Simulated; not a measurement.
TlCrTe2:

```
Tl Te Cr
1.0
     4.10983    0.00000    0.00000
    -2.05492    3.55922    0.00000
     0.00000    0.00000    7.94888
Tl Te Cr
1 2 1
Cartesian
  0.0000 0.0000 0.0000
  0.0000 2.3728 2.5174
  2.0549 1.1864 5.4315
  0.0000 0.0000 3.9744
```

The cell comes from a database or a generator and needn't be the stable form of this composition.

Base run:

* Program: an electronic-structure code
* Functional: PBE
* Potentials or basis: built-in PAW
* Cutoff: 420 eV (not typed: the program's choice for these potentials)
* k mesh: 6 × 6 × 3
* Occupations: fermi-dirac, width 0.05 eV
* Spin: collinear spin, ferromagnetic start
* Starting moments: [0.0, 0.0, 0.0, 1.5] μB
* Fixed moment: 1.5 μB

Its results: pressure -2.6 GPa; site moments Tl -0.08; Te -0.18; Cr +2.12 μB; largest force 0.472 eV/Å.

Problem. After a change of settings the same cell gave: pressure 3.5 GPa; site moments Tl +0.24; Te +0.33; Cr +3.82 μB; largest force 0.461 eV/Å. Which change was it?
A. fixed moment from 1.5 μB to 3.8 μB; moments at the start from [0.0, 0.0, 0.0, 1.5] to [0.0, 0.0, 0.0, 3.8]
B. fixed moment from 1.5 μB to 6 μB; moments at the start from [0.0, 0.0, 0.0, 1.5] to [0.0, 0.0, 0.0, 6.0]
C. fixed moment from 1.5 μB to 0.8 μB; moments at the start from [0.0, 0.0, 0.0, 1.5] to [0.0, 0.0, 0.0, 0.8]
D. fixed moment from 1.5 μB to 3 μB; moments at the start from [0.0, 0.0, 0.0, 1.5] to [0.0, 0.0, 0.0, 3.0]

Solution. B.

Caveats: the total moment is fixed, so each spin has its own Fermi level; a cell with one magnetic atom can't hold antiferromagnetic order, which such compounds often take; the thresholds are loose for stress.

Time and hardware: 7 timed runs behind this (PBE single point; inputs of 4 atoms) took 6.8 to 11 s of wall time each (median 8.5 s), on 2 threads of Arm Neoverse V1. Launch command: `dft run input.yaml --threads 2 --pin off --max-ram 5632MiB --backend cpu --events-out ev --progress --plain --runs-dir out`. The hosts were shared, so the times are rough. The program was a development build.
